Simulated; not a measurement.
Runs of the program on CuCl2. The structure is tetragonal, space group I4/mmm (No. 139). Conventional cell: a = 4.510 Å, b = 4.510 Å, c = 13.720 Å, α = 90.00°, β = 90.00°, γ = 90.00°. Cu (site symmetry 4/mmm) is surrounded by 4 Cl at 2.25 Å. Cl (site symmetry mmm) is surrounded by 2 Cu at 2.25 Å. Measurements of this composition are mostly on another form, of space group No. 12.

| share of exact exchange | gap on the mesh (eV) | pressure (GPa) |
| --- | --- | --- |
| 0.5 | none | -0.6 |
| 0.4 | none | -0.4 |
| 0.3 | none | (a) |
| 0.25 | none | -0.2 |

Alike in all rows: task single point; level HSE06 form with a typed share of exact exchange; potentials or basis built-in PAW; no spin polarisation; cell as given; k mesh 4 × 4 × 4; cutoff (eV) 420; smearing fermi-dirac 0.05 eV; the mesh is coarse, so values aren't converged.

Task: Estimate the missing entries.

Result: (a) -0.3.

Caveats: all runs use coarse meshes; an odd number of electrons without spin polarisation forces a metal; a magnetic or distorted state may lie lower; the run has no spin polarisation; the PAW data sets come from PBE, with cores solved anew for the run's functional, which leaves a small shift of forces and pressure; the thresholds are loose for stress.

A gap of «none» marks a metal or a gap under the smearing width.

Cost: 4 timed runs behind this (inputs of 3 atoms) took 39 to 50 s of wall time each, on 2 threads of Arm Neoverse V2. Launch command: `dft run input.yaml --threads 2 --pin off --max-ram 5632MiB --backend cpu --events-out ev --progress --plain --runs-dir out`. The hosts were shared with other jobs. The program was a development build.
